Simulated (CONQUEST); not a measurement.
BaO:

```
Ba O
1.0
     3.88909    0.00000    0.00000
     0.00000    3.88909    0.00000
     0.00000    0.00000    5.50000
Ba O
2 2
Cartesian
  0.0197 3.8450 5.4949
  1.9643 1.9004 2.7449
  0.0310 3.8834 2.7763
  1.9755 1.9389 0.0263
```

The cell isn't the ideal one: atoms moved at random, drawn with an rms of 0.05 Å.

Base run:

- Program: CONQUEST 1.3
- Functional: PBE
- Potentials or basis: PseudoDojo NC PBE, DZP, multi-site functions of range 5 bohr, grid cutoff 150 Ha
- k mesh: 7 × 7 × 5
- Occupations: fermi-dirac, width 0.05 eV
- Spin: no spin polarisation

Its results: band gap on the k mesh 3.87 eV; pressure -3.9 GPa; largest force 0.148 eV/Å.

The run is repeated on the same cell with these changes: potentials or basis from PseudoDojo NC PBE, DZP, multi-site functions of range 5 bohr, grid cutoff 150 Ha to PseudoDojo NC PBE, DZP, multi-site functions of range 8 bohr, grid cutoff 150 Ha. What comes out?

Band gap on the k mesh 3.88 eV; pressure 5.1 GPa; largest force 0.111 eV/Å.

Caveats: multi-site functions contract the basis, which raises the energy a little and makes forces and stress less exact; the box holds several primitive cells, so bands are folded and the points are those of the box's own zone; spin-orbit coupling is left out, which moves the levels of the heavy elements; the basis of atomic orbitals isn't converged, which shifts pressures, moduli and gaps.

Of two timed runs behind this (PBE single point), the shorter took 66 s of wall time and the longer 76 s, on one thread of AMD EPYC 9R45 (Zen 5). Launch command: `OMP_NUM_THREADS=1 Conquest`. The hosts were shared with other jobs, which can slow a run.
